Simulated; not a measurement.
Wanted: the native input for a run.

* Task: band structure
* Functional: PBE
* Potentials or basis: built-in PAW
* Cutoff: 420 eV (not typed: the program's choice for these potentials)
* k mesh: 7 × 7 × 5
* Occupations: fermi-dirac, width 0.05 eV
* Spin: non-collinear spin, ferromagnetic start, spin-orbit coupling
* Starting moments: [[0.0, 0.0, 0.0], [2.828, 2.828, 0.0]] μB
* Path: [["G", "X", "M", "G", "Z", "R", "A", "Z"], ["X", "R"], ["M", "A"]]
* Points for each segment of the path: 14

Crystal: MnPt.

```
Pt Mn
1.0
     2.83000    0.00000    0.00000
     0.00000    2.83000    0.00000
     0.00000    0.00000    3.66000
Pt Mn
1 1
Direct
  0.50000 0.50000 0.50000
  0.00000 0.00000 0.00000
```

One way to write it, as run:

input.yaml

```yaml
crystal:
  lattice:
    - [2.83, 0.0, 0.0]
    - [0.0, 2.83, 0.0]
    - [0.0, 0.0, 3.66]
  atoms:
    - { symbol: Pt, position: [0.5, 0.5, 0.5] }
    - { symbol: Mn, position: [0.0, 0.0, 0.0], spin: 3.999, spin_axis: [2.828, 2.828, 0.0] }
hamiltonian:
  xc: pbe
  pseudopotentials: { kind: paw_fr }
magnetization:
  noncollinear: true
  spin_orbit: true
kpoints:
  mp_grid: { grid: [7, 7, 5] }
  band_path:
    path:
      - [[0.0, 0.0, 0.0], [0.0, 0.5, 0.0], [0.5, 0.5, 0.0], [0.0, 0.0, 0.0], [0.0, 0.0, 0.5], [0.0, 0.5, 0.5], [0.5, 0.5, 0.5], [0.0, 0.0, 0.5]]
      - [[0.0, 0.5, 0.0], [0.0, 0.5, 0.5]]
      - [[0.5, 0.5, 0.0], [0.5, 0.5, 0.5]]
    npoints: 14
scf:
  occupations: { method: fermi_dirac, width: 0.05 }
  n_extra_bands: 6
output:
  forces: true
  stress: true
  eigenvalues: true
  fatbands: true
  write_density: true
  write_potential: true
  elf: true
  volumetric_format: npy
```

Potentials or basis: built-in PAW.

The run is started by

```console
$ dft run input.yaml --threads 2 --pin off --max-ram 5632MiB --backend cpu --events-out ev --progress --plain --runs-dir out
```

It gave:

The pressure is 3.2 GPa, the band gap on the k mesh is none (metal or under the smearing width) and the net moment is 4.08 μB per cell. The absolute moment is 4.19 μB per cell.

Caveat: the thresholds are loose for stress.

It took 23 s on 2 threads of Arm Neoverse V2 (shared host), peak memory 0.51 GiB.
